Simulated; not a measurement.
# Two states of YbIn₅Co

```
Yb In Co
1.0
     4.54926    0.00000    0.00000
     0.00000    4.54926    0.00000
     0.00000    0.00000    7.41712
Yb In Co
1 5 1
Direct
  0.00000 0.00000 0.00000
  0.50000 0.50000 0.00000
  0.50000 0.00000 0.30469
  0.00000 0.50000 0.30469
  0.50000 0.00000 0.69531
  0.00000 0.50000 0.69531
  0.00000 0.00000 0.50000
```

The numbers come from plane-wave PAW DFT: PBE, with U_eff = 5.36 eV on Co d, U_eff = 4.3 eV on Yb f (atomic projectors), 420 eV, 5×5×3 Γ-centred k points, fermi-dirac occupations (width 0.1 eV). Nothing was relaxed.

State A: Co7 up (collinear spin). State B: Co7 down (collinear spin).

Question: Compare the two self-consistent states.

Answer: State B is lower by 10.1 meV an atom at zero smearing; in free energy at this smearing B lies -9.3 meV an atom from A.

```tsv
state	free energy (meV/atom)	largest moment in a small sphere (μB)	net moment (μB/cell)	gap on mesh (eV)	pressure (GPa)	largest force (eV/Å)
A	9.3	1.14	1.14	metal	4.3	0.24
B	0.0	1.94	2.02	metal	7.8	0.68
```

Origin: a database entry at a rescaled volume.

Time and hardware: of two timed runs behind this (inputs of 7 atoms), the shorter took 53 s of wall time and the longer 65 s, on one thread (processor not recorded). The program was a development build.
